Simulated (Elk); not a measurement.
Runs of Elk 11.2.3 (patched build) on MgO. It takes space group P-6m2 (No. 187, hexagonal). Conventional cell: a = 2.938 Å, b = 2.938 Å, c = 2.680 Å, α = 90.00°, β = 90.00°, γ = 120.00°. Mg (site symmetry -6m2) is surrounded by 6 O at 2.16 Å. O (site symmetry -6m2) is surrounded by 6 Mg at 2.16 Å. Measurements of this composition are mostly on another form, of space group No. 225.

```csv
task,level,potentials or basis,tasks,muffin-tin radii,gmaxvr,nxlo,lorbcnd,rgkmax,gap on the mesh (eV)
single point,PBE,APW+lo converged,"[0, 33, 43, 53]","Mg 2.1, O 1.71 bohr",20,2,yes,10,3.02
band structure,LDA,APW+lo,"[0, 21]","O 1.71, Mg 2.1 bohr",14,-,-,8,2.96
single point,PBE,APW+lo,[0],"Mg 2.1, O 1.71 bohr",14,-,-,8,3.03
band structure,TB-mBJ,APW+lo,"[0, 21]","O 1.71, Mg 2.1 bohr",14,-,-,8,(b)
band structure,PBEsol,APW+lo,"[0, 21]","O 1.71, Mg 2.1 bohr",14,-,-,8,(a)
```

Alike in all rows: no spin polarisation; cell as given; k mesh 10 × 10 × 10; smearing fermi-dirac 0.05 eV.

Q: Fill in the values left out.

A: (a) 2.94; (b) 5.42.

Caveats: this is a model potential without an energy functional, so only levels have meaning (some runs).

A k mesh can miss the band edges.

Wall time of the runs with 2 atoms in the input: LDA band structure, 52 s; PBEsol band structure, 58 s; PBE single point (2 runs), 53 s to 5.9 min each; TB-mBJ band structure, 4.8 min. They ran on 2 threads of Arm Neoverse V1. Launch command: `OMP_NUM_THREADS=2 elk`. The times give a sense of scale, and aren't a controlled comparison. The hosts were shared with other jobs.
